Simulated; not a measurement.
# ZrS2: stress in a strained cell

Aim: deform ZrS2 (equal xy, yz and zx engineering shear strains of +2 %) and compute stress, forces and field gradients with LAPW, PAW and all-electron datasets made for the crystal.

Method: DFT PBEsol, scalar-relativistic.

### 1 The structure to begin with

Symmetry: P-3m1, No. 164, trigonal system. Conventional cell: a = 3.630 Å, b = 3.630 Å, c = 5.850 Å, α = 90.00°, β = 90.00°, γ = 120.00°. Zr (site symmetry -3m) has 6 S at 2.55 Å in its first shell of neighbours. S (site symmetry 3m) is surrounded by 3 Zr at 2.55 Å.

As a file:

```
CELL_PARAMETERS angstrom
3.63000 0.00000 0.00000
-1.81500 3.14367 0.00000
0.00000 0.00000 5.85000
ATOMIC_POSITIONS crystal
Zr 0.00000 0.00000 0.00000
S 0.33333 0.66667 0.24920
S 0.66667 0.33333 0.75080
```

Atoms are numbered in the order of the input: Zr1, S2, S3.

### 2 After the deformation

Space group P-3m1 before, P-1 after.

### 3 Full-potential LAPW

input.yaml reads:

```yaml
crystal:
  lattice:
    - [3.6299990406, 0.0362999904, 0.0362999904]
    - [-1.7835628064, 3.1255213896, 0.0132867186]
    - [0.0585, 0.0585, 5.85]
  atoms:
    - { symbol: Zr, position: [0.0, 0.0, 0.0] }
    - { symbol: S, position: [0.3333333333, 0.6666666667, 0.2492] }
    - { symbol: S, position: [0.6666666667, 0.3333333333, 0.7508] }
kpoints:
  mp_grid: { grid: [8, 8, 4] }
  band_path:
    path:
      - [0.0, 0.0, 0.0]
      - [0.0, -0.5, 0.0]
      - [0.0, 0.0, 0.5]
      - [0.0, 0.0, 0.0]
      - [-0.5, 0.0, 0.0]
      - [-0.5, 0.5, -0.5]
      - [0.0, 0.0, 0.0]
      - [-0.5, 0.0, -0.5]
      - [-0.5, 0.5, 0.0]
    npoints: 5
scf:
  occupations: { method: fermi_dirac, width: 0.02 }
hamiltonian:
  xc: pbesol
  pseudopotentials: { kind: all_electron, lapw: { basis_error: 0.001 } }
output:
  forces: true
  stress: true
  eigenvalues: true
```

Launch:

```
$ dft run input.yaml --threads 1 --pin off --max-ram 4096MiB --backend cpu --events-out ev --progress --plain --runs-dir out
```

Standard output, shortened:

```text
LAPW: plane waves up to 7.663 Å⁻¹, error target 1.0e-3 eV per atom; small_component_spin mean_spin; S in spheres of 1.151 Å, 14 of its electrons in bands, Dirac shells []; Zr in spheres of 1.385 Å, 28 of its electrons in bands, Dirac shells []
[...]
Pseudopotentials: kind: all_electron
Pseudopotential: Zr, LAPW, valence charge 28, Koelling and Harmon's equation, gaussian nucleus
Pseudopotential: S, LAPW, valence charge 14, Koelling and Harmon's equation, gaussian nucleus
Functional definition: PBEsol
[...]
Crystal: 3 atoms, lattice volume = 66.738 Å³
Basis set: ecut = 223.73212802785469 eV, 529 PW (Γ), exchange–correlation at level 2
Bands: 34, of which v1, the nominal top of the filled ones, is band 28 counted from 1 (27 counted from 0)
Symmetry: 2 space group operations
Space group: P-1 (ITA 2), of the structure as read, at distance tolerance 4.1e-5 Å
k-points: 132 of 256
[...]
SCF iter   1: F=—  HF=-119568.415182 eV  |F-HF|=—  |Δ(HF+E_count)|=         —  Δρ=4.42e-2  dr2=1.90e0  ethr=3.40e-3  ⟨swp⟩=2.0  Hψ=29629  notcnv=0
[...]
the basis was enlarged: its passes take 175.9 KiB over the memory plan, 1 of 1 planned eigensolver slots
[...]
SCF iter   9: F=-119567.679513 eV  HF=-119567.679513 eV  |F-HF|=2.41e-8  |Δ(HF+E_count)|=   2.77e-7  Δρ=3.93e-6  dr2=1.58e-8  ethr=4.88e-10  ⟨swp⟩=3.0  Hψ=14267  notcnv=0
[...]
NSCF: frozen V_eff on 41 k-points
SCF converged after 9 iterations
Free energy (F): -119567.679513 eV
[...]
E sigma→0 (E₀):  -119567.679513 eV
Fermi energy:    8.767215 eV
[...]
--- Forces (eV/Å), atoms counted from 1 ---
  atom   1  Zr     0.00000000     0.00000000     0.00000000
  atom   2  S     -0.13706067    -0.20034579    -0.06620400
  atom   3  S      0.13706067     0.20034579     0.06620400
[...]
--- Stress (GPa, compression-positive) ---
        0.185545      -0.731390      -1.065066
       -0.731390      -0.750533      -1.526855
       -1.065066      -1.526855      -0.294429
  P = ⅓ Tr σ = -0.2865 GPa (-2.865 kbar)
--- Band table (eV; the first three rows and the last of 132) ---
[...]
```

Run time: 61 s. Hardware: 1 thread of Arm Neoverse V1, shared host; peak memory 0.62 GiB.

In short: pressure -0.29 GPa; gap 0.62 eV, indirect from Γ to T2; largest force 0.252 eV/Å.

### 4 Frozen-core PAW

input.yaml reads:

```yaml
crystal:
  lattice:
    - [3.6299990406, 0.0362999904, 0.0362999904]
    - [-1.7835628064, 3.1255213896, 0.0132867186]
    - [0.0585, 0.0585, 5.85]
  atoms:
    - { symbol: Zr, position: [0.0, 0.0, 0.0] }
    - { symbol: S, position: [0.3333333333, 0.6666666667, 0.2492] }
    - { symbol: S, position: [0.6666666667, 0.3333333333, 0.7508] }
kpoints:
  mp_grid: { grid: [8, 8, 4] }
scf:
  occupations: { method: fermi_dirac, width: 0.02 }
hamiltonian:
  xc: pbesol
  pseudopotentials: { kind: paw }
output:
  forces: true
  stress: true
  eigenvalues: true
  efg: { contact_densities: true }
  write_density: true
  write_potential: true
  elf: true
  volumetric_format: npy
```

Launch:

```
$ dft run input.yaml --threads 1 --pin off --max-ram 4096MiB --backend cpu --events-out ev --progress --plain --runs-dir out
```

Standard output, shortened:

```text
Zr: output.efg is read without spin–orbit coupling, which moves field gradients at and beside such atoms by some per cent and up to a factor of two; PAW files take it under magnetization.noncollinear and magnetization.spin_orbit
[...]
Pseudopotentials: kind: paw
Pseudopotential: Zr, paw, valence charge 12, recommended cutoff 420 eV (normal)
Pseudopotential: S, paw, valence charge 6, recommended cutoff 420 eV (normal)
[... 1 set-up line as earlier in the session ...]
[...]
Crystal: 3 atoms, lattice volume = 66.738 Å³
Basis set: ecut = 420 eV, 1291 PW (Γ), exchange–correlation on 50×50×80 points (8 copies of the dense FFT grid, shifted against one another)
Bands: 16, of which v1, the nominal top of the filled ones, is band 12 counted from 1 (11 counted from 0)
[... 2 set-up lines as earlier in the session ...]
k-points: 132 of 256
[...]
--- Stress (GPa, compression-positive) ---
        0.162719      -0.731759      -1.065472
       -0.731759      -0.772586      -1.526969
       -1.065472      -1.526969      -0.311204
  P = ⅓ Tr σ = -0.3070 GPa (-3.070 kbar)
--- PAW observables at the nuclei: V_zz in 10²¹ V/m², potentials from the cell's mean, atoms counted from 1 ---
  atom   1  Zr V_zz =    +2.453708   η = 0.6599   by run symmetry: allowed
            electrostatic potential = -5920.751738 V   contact ρ = 489714.881040 e/Å³
  atom   2  S  V_zz =    +0.870504   η = 0.4311   by run symmetry: allowed
            electrostatic potential = -1634.296729 V   contact ρ = 19701.330819 e/Å³
  atom   3  S  V_zz =    +0.870504   η = 0.4311   by run symmetry: allowed
            electrostatic potential = -1634.296729 V   contact ρ = 19701.330819 e/Å³
--- Band table (eV; the first three rows and the last of 132) ---
  k-point 0: bands = ["-41.5495", "-19.6647", "-19.5008", "-19.4928", "-5.5482", "-3.9775", "2.6466", "4.3689", "4.5417", "7.1320", "7.2540", "7.3202", "8.6863", "8.8943", "9.4977", "12.0829"]
[...]
```

Run time: 12 s. Hardware: 1 thread of Arm Neoverse V1, shared host; peak memory 0.45 GiB.

This run gives: pressure -0.31 GPa; gap on the k mesh 0.62 eV; largest force 0.252 eV/Å; Vzz Zr1 2.45 (η = 0.66), S2 0.87 (η = 0.43) (10²¹ V/m²).

Density in a lattice plane of the grid's cell (edges 3.63 and 5.85 Å, at 0.000 of the third edge), which holds Zr.

Values in e/Å³, 12 rows by 8 columns:
```
3.66 2.54 0.57 0.22 0.22 0.22 0.53 2.44
0.55 0.38 0.26 0.32 0.37 0.32 0.26 0.36
0.09 0.11 0.19 0.33 0.41 0.34 0.20 0.11
0.04 0.05 0.10 0.20 0.26 0.21 0.12 0.06
0.02 0.02 0.04 0.08 0.10 0.08 0.05 0.03
0.01 0.01 0.02 0.04 0.05 0.04 0.02 0.01
0.02 0.03 0.05 0.08 0.10 0.08 0.04 0.02
0.04 0.06 0.12 0.21 0.26 0.20 0.10 0.05
0.09 0.11 0.20 0.34 0.41 0.33 0.19 0.11
0.55 0.36 0.26 0.32 0.37 0.32 0.26 0.38
3.66 2.44 0.53 0.22 0.22 0.22 0.57 2.54
2.65 3.82 0.92 0.18 0.15 0.18 0.92 3.82
```
Columns run along the first of these edges and rows up along the second, over one cell in 8 and 12 even steps from the bottom left corner. Atoms in the plane (fractional): Zr at (0.00, 0.00).

ELF in the same plane.

Values, 12 rows by 8 columns:
```
0.72 0.78 0.30 0.27 0.47 0.27 0.27 0.77
0.34 0.20 0.23 0.67 0.75 0.68 0.25 0.18
0.04 0.11 0.49 0.76 0.79 0.77 0.53 0.13
0.05 0.10 0.41 0.69 0.75 0.70 0.45 0.13
0.02 0.03 0.12 0.28 0.36 0.31 0.15 0.04
0.01 0.01 0.02 0.03 0.04 0.03 0.02 0.01
0.02 0.04 0.15 0.31 0.36 0.28 0.12 0.03
0.05 0.13 0.45 0.70 0.75 0.69 0.41 0.10
0.04 0.13 0.53 0.77 0.79 0.76 0.49 0.11
0.34 0.18 0.25 0.68 0.75 0.67 0.23 0.20
0.72 0.77 0.27 0.27 0.47 0.27 0.30 0.78
0.00 0.70 0.47 0.11 0.21 0.11 0.47 0.70
```
Columns run along the first of these edges and rows up along the second, over one cell in 8 and 12 even steps from the bottom left corner. Atoms in the plane (fractional): Zr at (0.00, 0.00).

Both are smooth fields of the valence electrons: close to the nuclei they are not physical.

Outside the cores ELF peaks at 0.91 beside S, off the lines to its neighbours, 0.9 Å from S.

### 5 Datasets made for this crystal

Changes to input.yaml since step 4:

```diff
@@ -15,3 +15,3 @@
   xc: pbesol
-  pseudopotentials: { kind: paw }
+  pseudopotentials: { kind: all_electron, datasets: crystal }
 output:
@@ -21,5 +21 @@
   efg: { contact_densities: true }
-  write_density: true
-  write_potential: true
-  elf: true
-  volumetric_format: npy
```

Launch:

```
$ dft run input.yaml --threads 1 --pin off --max-ram 4096MiB --backend cpu --events-out ev --progress --plain --runs-dir out
```

Standard output, shortened:

```text
[...]
Zr: output.efg is read without spin–orbit coupling, which moves field gradients at and beside such atoms by some per cent and up to a factor of two; PAW files take it under magnetization.noncollinear and magnetization.spin_orbit
[...]
[... 1 set-up line as earlier in the session ...]
Pseudopotential: Zr, paw, valence charge 12, recommended cutoff 240 eV (normal), Koelling and Harmon's equation, gaussian nucleus
Pseudopotential: S, paw, valence charge 6, recommended cutoff 240 eV (normal), Koelling and Harmon's equation, gaussian nucleus
[... 1 set-up line as earlier in the session ...]
[...]
Crystal: 3 atoms, lattice volume = 66.738 Å³
Basis set: ecut = 240 eV, 569 PW (Γ), exchange–correlation on 40×40×60 points (8 copies of the dense FFT grid, shifted against one another)
Bands: 16, of which v1, the nominal top of the filled ones, is band 12 counted from 1 (11 counted from 0)
[... 1 set-up line as earlier in the session ...]
[...]
--- Stress (GPa, compression-positive) ---
        0.184405      -0.731491      -1.065086
       -0.731491      -0.751339      -1.526722
       -1.065086      -1.526722      -0.294592
  P = ⅓ Tr σ = -0.2872 GPa (-2.872 kbar)
--- PAW observables at the nuclei: V_zz in 10²¹ V/m², potentials from the cell's mean, atoms counted from 1 ---
  atom   1  Zr V_zz =    +2.460952   η = 0.6400   by run symmetry: allowed
            electrostatic potential = -5918.898236 V   contact ρ = 489777.172921 e/Å³
  atom   2  S  V_zz =    +0.868248   η = 0.4303   by run symmetry: allowed
            electrostatic potential = -1632.782874 V   contact ρ = 19719.267280 e/Å³
  atom   3  S  V_zz =    +0.868248   η = 0.4303   by run symmetry: allowed
            electrostatic potential = -1632.782874 V   contact ρ = 19719.267280 e/Å³
--- Band table (eV; the first three rows and the last of 132) ---
  k-point 0: bands = ["-40.4203", "-18.5365", "-18.3722", "-18.3643", "-4.4206", "-2.8505", "3.7733", "5.4963", "5.6691", "8.2583", "8.3803", "8.4463", "9.8141", "10.0222"]
[...]
```

It took 25 s on 1 thread of Arm Neoverse V1, shared host; peak memory 0.67 GiB.

In short: pressure -0.29 GPa; gap on the k mesh 0.62 eV; largest force 0.252 eV/Å; Vzz Zr1 2.46 (η = 0.64), S2 0.87 (η = 0.43) (10²¹ V/m²).

### 6 Side by side

Stress (GPa, compression positive):

| method | xx | yy | zz | yz | xz | xy |
| --- | --- | --- | --- | --- | --- | --- |
| LAPW | 0.19 | -0.75 | -0.29 | -1.53 | -1.07 | -0.73 |
| PAW | 0.16 | -0.77 | -0.31 | -1.53 | -1.07 | -0.73 |
| crystal datasets | 0.18 | -0.75 | -0.29 | -1.53 | -1.07 | -0.73 |

Forces (eV/Å):

| atom | LAPW x | LAPW y | LAPW z | PAW x | PAW y | PAW z | crystal datasets x | crystal datasets y | crystal datasets z |
| --- | --- | --- | --- | --- | --- | --- | --- | --- | --- |
| Zr1 | 0.000 | 0.000 | 0.000 | 0.000 | 0.000 | 0.000 | 0.000 | 0.000 | 0.000 |
| S2 | -0.137 | -0.200 | -0.066 | -0.137 | -0.200 | -0.068 | -0.137 | -0.200 | -0.066 |
| S3 | 0.137 | 0.200 | 0.066 | 0.137 | 0.200 | 0.068 | 0.137 | 0.200 | 0.066 |

| method | pressure (GPa) | gap on the k mesh (eV) | largest force (eV/Å) | Vzz Zr1 (10²¹ V/m²) | Vzz S2 (10²¹ V/m²) | SCF cycles, by the record's count |
| --- | --- | --- | --- | --- | --- | --- |
| LAPW | -0.29 | 0.62 | 0.252 | – | – | 9 |
| PAW | -0.31 | 0.62 | 0.252 | 2.45 | 0.87 | 6 |
| crystal datasets | -0.29 | 0.62 | 0.252 | 2.46 | 0.87 | 9 |

### 7 Summary of results

```
                                 quantity                                              value
                                 pressure  LAPW -0.29, PAW -0.31, crystal datasets -0.29 GPa
largest shear or deviatoric stress (LAPW)                                           1.53 GPa
```

The largest part of the stress beyond the pressure is 1.53 GPa in size, in the yz component; the atoms are carried along and not relaxed. No run of the undeformed cell stands beside it, so pressure and stress hold what the given cell had before the change, as far as its symmetry allows. PAW: stress within 0.03 GPa of LAPW, forces within 2 meV/Å. Crystal datasets: stress within 0.01 GPa of LAPW, forces within 1 meV/Å.
